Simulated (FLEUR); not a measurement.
# CuPd (R-3m) in FLEUR: further runs

One crystal, CuPd, is run at these levels: r2SCAN; tasks: band structure, equation of state.

Everything below comes from runs of FLEUR MaX-R8.1 (later development tree). Logs are shortened: lines on timing, memory, paths and dates and some standing lists are left out, and cuts for length are marked.

## Step 1: The crystal as given

The structure is trigonal, space group R-3m (No. 166). The conventional cell has a = 2.709 Å, b = 2.709 Å, c = 12.657 Å, α = 90.00°, β = 90.00°, γ = 120.00°. Around Pd (site symmetry -3m) lie 6 Cu at 2.63 Å and 6 Pd at 2.71 Å. Cu (site symmetry -3m) is surrounded by 6 Pd at 2.63 Å and 6 Cu at 2.71 Å.

The cell comes from a database or a generator and needn't be the stable form of this composition.

## Step 2: Band structure, r2SCAN

inp.xml

```xml
<?xml version="1.0" encoding="UTF-8" standalone="no"?>
<fleurInput fleurInputVersion="0.39">
   <comment>
      CuPd                                                                                                
   </comment>
   <calculationSetup>
      <cutoffs Kmax="4.64" Gmax="14.4" GmaxXC="14.4" numbands="0"/>
      <scfLoop itmax="80" minDistance="0.0001" maxIterBroyd="30" imix="Anderson" alpha="0.05" precondParam="0.0" spinf="2.0" sdNocoIR="T"/>
      <coreElectrons ctail="F" frcor="F" kcrel="0" coretail_lmax="0"/>
      <xcFunctional name="LibXC" relativisticCorrections="F">
         <LibXCName exchange="mgga_x_r2scan" correlation="mgga_c_r2scan"/>
         <AuxGGA exchange="117" correlation="130"/>
      </xcFunctional>
      <magnetism jspins="1"/>
      <soc l_soc="F" theta="0.0" phi="0.0" spav="F"/>
      <expertModes spex="0" secvar="F"/>
      <geometryOptimization l_f="F" forcealpha="1.0" forcemix="BFGS" epsdisp="0.00001" epsforce="0.00001"/>
      <ldaU l_linMix="F" mixParam="0.05" spinf="1.0"/>
   </calculationSetup>
   <cell>
      <bzIntegration valenceElectrons="37.0" mode="hist" fermiSmearingEnergy="0.00183747">
         <kPointListSelection listName="default-1"/>
         <!-- k-points included here -->
         <xi:include xmlns:xi="http://www.w3.org/2001/XInclude" href="kpts.xml"> </xi:include>
      </bzIntegration>
      <!-- symmetry operations included here -->
[... 36 lines left out ...]
         <lo type="SCLO" l="0" n="3" eDeriv="0"/>
         <lo type="SCLO" l="1" n="3" eDeriv="0"/>
         <lo type="SCLO" l="1" n="3" eDeriv="1"/>
         <lo type="SCLO" l="2" n="3" eDeriv="2"/>
         <lo type="SCLO" l="3" n="4" eDeriv="2"/>
      </species>
   </atomSpecies>
   <atomGroups>
      <atomGroup species="Palladium (Pd)">
         <relPos label="                   1">1.000/2.000 1.000/2.000 1.000/2.000</relPos>
         <force calculate="T" relaxXYZ="TTT"/>
      </atomGroup>
      <atomGroup species="Copper (Cu)">
         <relPos label="                   2">.0000000000 .0000000000 .0000000000</relPos>
         <force calculate="T" relaxXYZ="TTT"/>
      </atomGroup>
   </atomGroups>
   <output dos="F" band="F" slice="F">
      <checks vchk="F" cdinf="F"/>
      <bandDOS minEnergy="-.5*Htr" maxEnergy="0.5*Htr" sigma="0.015" storeEVData="T"/>
      <vacuumDOS vacdos="F" integ="F" star="F" nstars="0" locx1="0.0" locy1="0.0" locx2="0.0" locy2="0.0" nstm="0" tworkf="0.0"/>
      <unfoldingBand unfoldBand="F" supercellX="1" supercellY="1" supercellZ="1"/>
      <plotting iplot="0" polar="F">
         <plot TwoD="T" vec1="  1.0  0.0  0.0" vec2="  0.0  1.0  0.0" vec3="  0.0  0.0  1.0" zero="  0.0  0.0  0.0" file="plot"/>
      </plotting>
      <chargeDensitySlicing numkpt="0" minEigenval="0.0" maxEigenval="0.0" nnne="0" pallst="F"/>
      <specialOutput eonly="F"/>
      <moessbauerParams electricFieldGradient="T" isomerShift="T" coreHyperfine="T" valenceHyperfine="T"/>
      <magneticCircularDichroism mcd="F" energyLo="-10.0" energyUp="0.0"/>
   </output>
  <!-- We include the file relax.xml here to enable relaxations (see documentation) -->
  <xi:include xmlns:xi="http://www.w3.org/2001/XInclude" href="relax.xml"> <xi:fallback/> </xi:include>
</fleurInput>
```

crystal.txt

```
CuPd
&input cartesian=F /
1.3545766024  0.7820651660  4.2189548006
-1.3545766024  0.7820651660  4.2189548006
0.0000000000  -1.5641303321  4.2189548006
1.8897261246
1.0 1.0 1.0

2
46 0.5000000000  0.5000000000  0.5000000000
29 0.0000000000  0.0000000000  0.0000000000

&kpt div1=11 div2=11 div3=11 gamma=T /
```

inp.xml (bands)

```
<?xml version="1.0" encoding="UTF-8" standalone="no"?>
<fleurInput fleurInputVersion="0.39">
   <comment>
      CuPd                                                                                                
   </comment>
   <calculationSetup>
      <cutoffs Kmax="4.64" Gmax="14.4" GmaxXC="14.4" numbands="0"/>
      <scfLoop itmax="80" minDistance="0.0001" maxIterBroyd="30" imix="Anderson" alpha="0.05" precondParam="0.0" spinf="2.0" sdNocoIR="T"/>
      <coreElectrons ctail="F" frcor="F" kcrel="0" coretail_lmax="0"/>
      <xcFunctional name="LibXC" relativisticCorrections="F">
         <LibXCName exchange="mgga_x_r2scan" correlation="mgga_c_r2scan"/>
         <AuxGGA exchange="117" correlation="130"/>
      </xcFunctional>
      <magnetism jspins="1"/>
      <soc l_soc="F" theta="0.0" phi="0.0" spav="F"/>
      <expertModes spex="0" secvar="F"/>
      <geometryOptimization l_f="F" forcealpha="1.0" forcemix="BFGS" epsdisp="0.00001" epsforce="0.00001"/>
      <ldaU l_linMix="F" mixParam="0.05" spinf="1.0"/>
   </calculationSetup>
   <cell>
      <bzIntegration valenceElectrons="37.0" mode="hist" fermiSmearingEnergy="0.00183747">
         <kPointListSelection listName="path-1"/>
         <!-- k-points included here -->
         <xi:include xmlns:xi="http://www.w3.org/2001/XInclude" href="kpts.xml"> </xi:include>
      </bzIntegration>
      <!-- symmetry operations included here -->
      <xi:include xmlns:xi="http://www.w3.org/2001/XInclude" href="sym.xml"> </xi:include>
[... 35 lines left out ...]
         <lo type="SCLO" l="0" n="3" eDeriv="0"/>
         <lo type="SCLO" l="1" n="3" eDeriv="0"/>
         <lo type="SCLO" l="1" n="3" eDeriv="1"/>
         <lo type="SCLO" l="2" n="3" eDeriv="2"/>
         <lo type="SCLO" l="3" n="4" eDeriv="2"/>
      </species>
   </atomSpecies>
   <atomGroups>
      <atomGroup species="Palladium (Pd)">
         <relPos label="                   1">1.000/2.000 1.000/2.000 1.000/2.000</relPos>
         <force calculate="T" relaxXYZ="TTT"/>
      </atomGroup>
      <atomGroup species="Copper (Cu)">
         <relPos label="                   2">.0000000000 .0000000000 .0000000000</relPos>
         <force calculate="T" relaxXYZ="TTT"/>
      </atomGroup>
   </atomGroups>
   <output dos="F" band="T" slice="F">
      <checks vchk="F" cdinf="F"/>
      <bandDOS minEnergy="-.5*Htr" maxEnergy="0.5*Htr" sigma="0.015" storeEVData="T"/>
      <vacuumDOS vacdos="F" integ="F" star="F" nstars="0" locx1="0.0" locy1="0.0" locx2="0.0" locy2="0.0" nstm="0" tworkf="0.0"/>
      <unfoldingBand unfoldBand="F" supercellX="1" supercellY="1" supercellZ="1"/>
      <plotting iplot="0" polar="F">
         <plot TwoD="T" vec1="  1.0  0.0  0.0" vec2="  0.0  1.0  0.0" vec3="  0.0  0.0  1.0" zero="  0.0  0.0  0.0" file="plot"/>
      </plotting>
      <chargeDensitySlicing numkpt="0" minEigenval="0.0" maxEigenval="0.0" nnne="0" pallst="F"/>
      <specialOutput eonly="F"/>
      <moessbauerParams electricFieldGradient="T" isomerShift="T" coreHyperfine="T" valenceHyperfine="T"/>
      <magneticCircularDichroism mcd="F" energyLo="-10.0" energyUp="0.0"/>
   </output>
  <!-- We include the file relax.xml here to enable relaxations (see documentation) -->
  <xi:include xmlns:xi="http://www.w3.org/2001/XInclude" href="relax.xml"> <xi:fallback/> </xi:include>
</fleurInput>
```

Potentials or basis: all-electron, FLAPW.

Started as:

```bash
> inpgen -f crystal.txt -profile fastHighL
> # inp.xml edited to the form shown
> fleur_MPI
> fleur_MPI   # second run, on inp.xml (bands)
```

The log of the run:

```text
Welcome to FLEUR        (www.flapw.de)
      MaX-Release 8.1          (www.max-centre.eu)
 func_ids         498         497         498         497
 MetaGGA potential functional detected - V_tau will be computed
 Auxiliary Potential for radial basis: exchange=         117  correlation=         130
The functional 'Re-regularized SCAN exchange by Furness et al' is an exchange functional, it belongs to the 'MGGA' family and is defined in the reference(s):
[1] J. W. Furness, A. D. Kaplan, J. Ning, J. P. Perdew, and J. Sun.,  J. Phys. Chem. Lett. 11, 8208-8215 (2020)
[2] J. W. Furness, A. D. Kaplan, J. Ning, J. P. Perdew, and J. Sun.,  J. Phys. Chem. Lett. 11, 9248-9248 (2020)
The functional 'Re-regularized SCAN correlation by Furness et al' is a correlation functional, it belongs to the 'MGGA' family and is defined in the reference(s):
[1] J. W. Furness, A. D. Kaplan, J. Ning, J. P. Perdew, and J. Sun.,  J. Phys. Chem. Lett. 11, 8208-8215 (2020)
[2] J. W. Furness, A. D. Kaplan, J. Ning, J. P. Perdew, and J. Sun.,  J. Phys. Chem. Lett. 11, 9248-9248 (2020)
 Using same functional for VXC and EXC

 ========== k-point set info ==========
 Selected k-point list: default-1
 k-point list type: mesh
 11 x 11 x 11
 Number of k points: 146

 ------------Calculation Setup---------------------------
 Number of MPI-tasks      :            1
 Number of PE/node        :            1
 Number of OMP-threads    :            1
 Most efficient MPI parallelization for:
           1           2          73         146
 Additional eigenvalue parallelization possible
 Number of basis functions:          382
 Approximate size of matrices (H+S) per k-point:         0.002 GB
 --------------------------------------------------------
The functional 'Hammer, Hansen, and Norskov' is an exchange functional, it belongs to the 'GGA' family and is defined in the reference(s):
[... 6 lines left out ...]
 Reset of history
 Reset of history
 Iteration:     1   Distance:      44.30152583 me/bohr^3
The functional 'Hammer, Hansen, and Norskov' is an exchange functional, it belongs to the 'GGA' family and is defined in the reference(s):
[1] B. Hammer, L. B. Hansen, and J. K. Nørskov.,  Phys. Rev. B 59, 7413 (1999)
The functional 'Perdew, Burke & Ernzerhof' is a correlation functional, it belongs to the 'GGA' family and is defined in the reference(s):
[1] J. P. Perdew, K. Burke, and M. Ernzerhof.,  Phys. Rev. Lett. 77, 3865 (1996)
[2] J. P. Perdew, K. Burke, and M. Ernzerhof.,  Phys. Rev. Lett. 78, 1396 (1997)
 Using same functional for VXC and EXC
 Iteration:     2   Distance:      29.68041936 me/bohr^3
The functional 'Hammer, Hansen, and Norskov' is an exchange functional, it belongs to the 'GGA' family and is defined in the reference(s):
[1] B. Hammer, L. B. Hansen, and J. K. Nørskov.,  Phys. Rev. B 59, 7413 (1999)
The functional 'Perdew, Burke & Ernzerhof' is a correlation functional, it belongs to the 'GGA' family and is defined in the reference(s):
[1] J. P. Perdew, K. Burke, and M. Ernzerhof.,  Phys. Rev. Lett. 77, 3865 (1996)
[2] J. P. Perdew, K. Burke, and M. Ernzerhof.,  Phys. Rev. Lett. 78, 1396 (1997)
 Using same functional for VXC and EXC
 Iteration:     3   Distance:      27.66318615 me/bohr^3
The functional 'Hammer, Hansen, and Norskov' is an exchange functional, it belongs to the 'GGA' family and is defined in the reference(s):
[1] B. Hammer, L. B. Hansen, and J. K. Nørskov.,  Phys. Rev. B 59, 7413 (1999)
The functional 'Perdew, Burke & Ernzerhof' is a correlation functional, it belongs to the 'GGA' family and is defined in the reference(s):
[1] J. P. Perdew, K. Burke, and M. Ernzerhof.,  Phys. Rev. Lett. 77, 3865 (1996)
[2] J. P. Perdew, K. Burke, and M. Ernzerhof.,  Phys. Rev. Lett. 78, 1396 (1997)
 Using same functional for VXC and EXC
 Iteration:     4   Distance:      20.65852405 me/bohr^3
The functional 'Hammer, Hansen, and Norskov' is an exchange functional, it belongs to the 'GGA' family and is defined in the reference(s):
[1] B. Hammer, L. B. Hansen, and J. K. Nørskov.,  Phys. Rev. B 59, 7413 (1999)
The functional 'Perdew, Burke & Ernzerhof' is a correlation functional, it belongs to the 'GGA' family and is defined in the reference(s):
[1] J. P. Perdew, K. Burke, and M. Ernzerhof.,  Phys. Rev. Lett. 77, 3865 (1996)
[2] J. P. Perdew, K. Burke, and M. Ernzerhof.,  Phys. Rev. Lett. 78, 1396 (1997)
 Using same functional for VXC and EXC
 Iteration:     5   Distance:       9.45125564 me/bohr^3
The functional 'Hammer, Hansen, and Norskov' is an exchange functional, it belongs to the 'GGA' family and is defined in the reference(s):
[1] B. Hammer, L. B. Hansen, and J. K. Nørskov.,  Phys. Rev. B 59, 7413 (1999)
The functional 'Perdew, Burke & Ernzerhof' is a correlation functional, it belongs to the 'GGA' family and is defined in the reference(s):
[1] J. P. Perdew, K. Burke, and M. Ernzerhof.,  Phys. Rev. Lett. 77, 3865 (1996)
[2] J. P. Perdew, K. Burke, and M. Ernzerhof.,  Phys. Rev. Lett. 78, 1396 (1997)
 Using same functional for VXC and EXC
 Iteration:     6   Distance:      10.43696458 me/bohr^3
The functional 'Hammer, Hansen, and Norskov' is an exchange functional, it belongs to the 'GGA' family and is defined in the reference(s):
[1] B. Hammer, L. B. Hansen, and J. K. Nørskov.,  Phys. Rev. B 59, 7413 (1999)
The functional 'Perdew, Burke & Ernzerhof' is a correlation functional, it belongs to the 'GGA' family and is defined in the reference(s):
[1] J. P. Perdew, K. Burke, and M. Ernzerhof.,  Phys. Rev. Lett. 77, 3865 (1996)
[2] J. P. Perdew, K. Burke, and M. Ernzerhof.,  Phys. Rev. Lett. 78, 1396 (1997)
 Using same functional for VXC and EXC
[... 47 lines left out ...]
[2] J. P. Perdew, K. Burke, and M. Ernzerhof.,  Phys. Rev. Lett. 78, 1396 (1997)
 Using same functional for VXC and EXC
 Iteration:    14   Distance:       0.01518457 me/bohr^3
The functional 'Hammer, Hansen, and Norskov' is an exchange functional, it belongs to the 'GGA' family and is defined in the reference(s):
[1] B. Hammer, L. B. Hansen, and J. K. Nørskov.,  Phys. Rev. B 59, 7413 (1999)
The functional 'Perdew, Burke & Ernzerhof' is a correlation functional, it belongs to the 'GGA' family and is defined in the reference(s):
[1] J. P. Perdew, K. Burke, and M. Ernzerhof.,  Phys. Rev. Lett. 77, 3865 (1996)
[2] J. P. Perdew, K. Burke, and M. Ernzerhof.,  Phys. Rev. Lett. 78, 1396 (1997)
 Using same functional for VXC and EXC
 Iteration:    15   Distance:       0.00326579 me/bohr^3
The functional 'Hammer, Hansen, and Norskov' is an exchange functional, it belongs to the 'GGA' family and is defined in the reference(s):
[1] B. Hammer, L. B. Hansen, and J. K. Nørskov.,  Phys. Rev. B 59, 7413 (1999)
The functional 'Perdew, Burke & Ernzerhof' is a correlation functional, it belongs to the 'GGA' family and is defined in the reference(s):
[1] J. P. Perdew, K. Burke, and M. Ernzerhof.,  Phys. Rev. Lett. 77, 3865 (1996)
[2] J. P. Perdew, K. Burke, and M. Ernzerhof.,  Phys. Rev. Lett. 78, 1396 (1997)
 Using same functional for VXC and EXC
 Iteration:    16   Distance:       0.00031761 me/bohr^3
The functional 'Hammer, Hansen, and Norskov' is an exchange functional, it belongs to the 'GGA' family and is defined in the reference(s):
[1] B. Hammer, L. B. Hansen, and J. K. Nørskov.,  Phys. Rev. B 59, 7413 (1999)
The functional 'Perdew, Burke & Ernzerhof' is a correlation functional, it belongs to the 'GGA' family and is defined in the reference(s):
[1] J. P. Perdew, K. Burke, and M. Ernzerhof.,  Phys. Rev. Lett. 77, 3865 (1996)
[2] J. P. Perdew, K. Burke, and M. Ernzerhof.,  Phys. Rev. Lett. 78, 1396 (1997)
 Using same functional for VXC and EXC
 Iteration:    17   Distance:       0.00021747 me/bohr^3
The functional 'Hammer, Hansen, and Norskov' is an exchange functional, it belongs to the 'GGA' family and is defined in the reference(s):
[1] B. Hammer, L. B. Hansen, and J. K. Nørskov.,  Phys. Rev. B 59, 7413 (1999)
The functional 'Perdew, Burke & Ernzerhof' is a correlation functional, it belongs to the 'GGA' family and is defined in the reference(s):
[1] J. P. Perdew, K. Burke, and M. Ernzerhof.,  Phys. Rev. Lett. 77, 3865 (1996)
[2] J. P. Perdew, K. Burke, and M. Ernzerhof.,  Phys. Rev. Lett. 78, 1396 (1997)
 Using same functional for VXC and EXC
 Iteration:    18   Distance:       0.00009606 me/bohr^3

 ********************************************************************
 Run finished successfully
 Stop message:
   all done
 ********************************************************************
```

Run time: 3.3 min. Hardware: 1 thread of Arm Neoverse V2, shared host; peak memory 0.1 GiB.

What came out:

```
Free energy                                           : -182380.8640 eV
Band gap along the path                               : none (metal or under the smearing width)
Valence electrons inside the program's atomic spheres : Pd 16.60; Cu 17.60 (radii Pd 2.37, Cu 2.11 bohr)
```

Levels at the corners of the path, in eV from the Fermi level:
```csv
point,band 14,band 15,band 16,band 17,band 18,band 19,band 20,band 21,band 22,band 23
Γ,-2.60,-2.38,-1.57,-1.57,-0.46,-0.46,0.86,6.88,17.96,20.44
L,-2.33,-1.93,-1.76,-1.24,0.13,1.75,3.39,7.80,10.04,13.50
B1,-2.42,-1.68,-1.61,-1.04,-0.55,4.27,5.40,6.28,6.95,12.27
B,-2.42,-1.68,-1.61,-1.04,-0.55,4.27,5.40,6.28,6.95,12.27
Z,-2.50,-2.26,-2.26,-1.71,-1.71,-1.12,-1.12,14.14,16.79,18.55
Γ,-2.60,-2.38,-1.57,-1.57,-0.46,-0.46,0.86,6.88,17.96,20.44
X,-2.40,-1.72,-1.52,-1.09,-0.62,4.36,5.23,6.33,7.90,10.46
Q,-2.40,-1.72,-1.52,-1.09,-0.62,4.36,5.23,6.33,7.90,10.46
F,-1.25,-0.93,-0.50,-0.24,0.14,0.16,2.97,5.77,9.90,12.95
P1,-1.59,-1.26,-0.85,-0.72,0.10,1.50,2.08,5.90,11.20,13.50
Z,-2.50,-2.26,-2.26,-1.71,-1.71,-1.12,-1.12,14.14,16.79,18.55
L,-2.33,-1.93,-1.76,-1.24,0.13,1.75,3.39,7.80,10.04,13.50
P,-1.59,-1.26,-0.85,-0.72,0.10,1.50,2.08,5.90,11.20,13.50
```

Core levels (eV from the Fermi level):
```
atom                                                                                                                             levels
1 Pd  1s1/2 -24153.0, 2s1/2 -3524.6, 2p1/2 -3268.6, 2p3/2 -3109.2, 3s1/2 -634.5, 3p1/2 -533.5, 3p3/2 -505.7, 3d3/2 -327.3, 3d5/2 -321.7
2 Cu                                                                           1s1/2 -8846.4, 2s1/2 -1059.0, 2p1/2 -927.0, 2p3/2 -906.5
```

Caveat: the meta-GGA is that of a development version, with a GGA for the radial functions and cores and without core tails.

(Continued in part 2 of 2.)
